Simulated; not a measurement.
**Li$_{3}$Sb: how the k-point mesh moves the results**

All numbers below come from DFT PBEsol, scalar-relativistic, plane waves, PAW.

```xyz
4
Lattice="0.0525 3.2627 3.2283 3.2251 -0.0068 3.2875 3.2323 3.3291 -0.0139" Properties=species:S:1:pos:R:3 pbc="T T T"
Li    3.2268    3.3419    3.2689
Li    1.6625    1.7109    1.7196
Li    4.8124    4.7901    4.9542
Sb    0.0299    0.0707    0.1212
```

```json
{
 "plane-wave cutoff": "420 eV",
 "occupation rule": "Gaussian smearing, 0.02 eV",
 "spin treatment": "unpolarised"
}
```

The atoms are held and the k-point mesh is swept. Energies are extrapolated to zero smearing and count from the reference run, 6×6×6. The cell was strained and its atoms displaced at random, so that forces don't vanish. The meshes are Γ-centred. Spin–orbit coupling is left out. Pressure is positive in compression.

| mesh | ΔE (meV/atom) | P (GPa) | largest change of a force component (eV/Å) | gap on mesh (eV) | irreducible points |
| --- | --- | --- | --- | --- | --- |
| 1×1×1 | 2874 | 22.97 | 1.399 | 1.989 | 1 |
| 2×2×2 | 357 | 2.55 | 0.190 | 0.277 | 8 |
| 4×4×4 | 14.0 | 0.10 | 0.013 | 0.493 | 36 |
| 6×6×6 | 0.00 | 0.06 | 0.000 | 0.509 | 112 |

Run times: 4 timed runs behind this (PBEsol single point; inputs of 4 atoms) needed 0.32 to 3.1 s of wall time each, on 2 threads (processor not recorded). The program was a development build.
